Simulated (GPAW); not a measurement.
Runs of GPAW 26.7.0 on TiCo. The structure is cubic, space group Pm-3m (No. 221). Conventional cell: a = 2.986 Å, b = 2.986 Å, c = 2.986 Å, α = 90.00°, β = 90.00°, γ = 90.00°. Co (site symmetry m-3m) is surrounded by 8 Ti at 2.59 Å. Ti (site symmetry m-3m) is surrounded by 8 Co at 2.59 Å. The cell comes from a database or a generator and needn't be the stable form of this composition.

```csv
task,level,potentials or basis,cell,smearing,optimizer,fmax,max steps,convergence,band path,gap on the mesh (eV),pressure (GPa),moment (μB),V0 of scaled cells (Å³/atom),relaxed volume (Å³/atom),B0 (GPa)
equation of state,PBEsol,"PAW data sets generated in the run's folder for this functional, pw",as given,fermi-dirac 0.05 eV,-,-,-,-,-,-,-,-,12.75,-,187
relaxation of cell and atoms,PBEsol,"PAW data sets generated in the run's folder for this functional, pw",relaxed,fermi-dirac 0.05 eV,BFGS,0.02 eV/Å,60,density=1e-05 forces=0.0001,-,none,0.0,0.60,-,12.67,-
relaxation of cell and atoms,PBEsol+D3,"PAW data sets generated in the run's folder for this functional, pw",relaxed,fermi-dirac 0.05 eV,BFGS,0.02 eV/Å,60,density=1e-05 forces=0.0001,-,none,-0.1,0.55,-,12.30,-
band structure,PBEsol,"PAW data sets generated in the run's folder for this functional, pw",as given,fermi-dirac 0.05 eV,-,-,-,-,"GXMGRX,MR",-,-8.5,(b),-,-,-
equation of state,PBE,"GPAW PAW data sets (gpaw-data 1.2.1), pw",as given,fermi-dirac 0.05 eV,-,-,-,-,-,-,-,-,13.33,-,164
relaxation of cell and atoms,PBEsol+D4,"PAW data sets generated in the run's folder for this functional, pw",relaxed,fermi-dirac 0.05 eV,BFGS,0.02 eV/Å,60,density=1e-05 forces=0.0001,-,none,0.0,0.58,-,12.53,-
relaxation of cell and atoms,PBEsol+D3(BJ)+ATM,"PAW data sets generated in the run's folder for this functional, pw",relaxed,fermi-dirac 0.05 eV,BFGS,0.02 eV/Å,60,density=1e-05 forces=0.0001,-,none,-0.1,(a),-,12.32,-
band structure,LDA,"the program's PAW data sets (release 1.2.1) made for this functional, pw",as given,fermi-dirac 0.05 eV,-,-,-,-,"GXMGRX,MR",-,-15.1,0.48,-,-,-
relaxation of cell and atoms,PBEsol+D3(BJ),"PAW data sets generated in the run's folder for this functional, pw",relaxed,fermi-dirac 0.05 eV,BFGS,0.02 eV/Å,60,density=1e-05 forces=0.0001,-,none,-0.1,0.54,-,12.23,-
single point,PBE,"GPAW PAW data sets (gpaw-data 1.2.1), pw",as given,fermi-dirac 0.05 eV,-,-,-,-,-,none,-1.0,0.82,-,-,-
single point,PBE,"GPAW PAW data sets (gpaw-data 1.2.1), pw",as given,gaussian 0.1 eV,-,-,-,-,-,none,-1.0,0.82,-,-,-
```

Alike in all rows: spin collinear, ferromagnetic start; k mesh 9 × 9 × 9; cutoff (eV) 600.

Problem. Fill in the values left out.

Solution. (a) 0.56; (b) 0.71.

Caveats: each step starts from the last one's moments, so a moment once lost doesn't come back (some runs); the real-space grid changes only in steps as the cell moves (some runs); pairwise dispersion overbinds metals, which lowers pressure and volume (some runs).

A k mesh can miss the band edges.

A gap of «none» marks a metal or a gap under the smearing width.

Not every run made on this cell is shown here.

Time and hardware: 11 timed runs behind this (inputs of 2 atoms) took 49 s to 7.6 min of wall time each (median 5.8 min), on one thread of various Arm Neoverse and Intel Xeon processors. For example: PBE single point (2 runs), 49 s each; LDA band structure, 1.8 min; PBE equation of state, 5.6 min; PBEsol+D4 cell relaxation, 6.9 min; PBEsol+D3(BJ) cell relaxation, 7 min; PBEsol cell relaxation, 7.6 min. This isn't a like-for-like benchmark. The hosts were shared with other jobs.
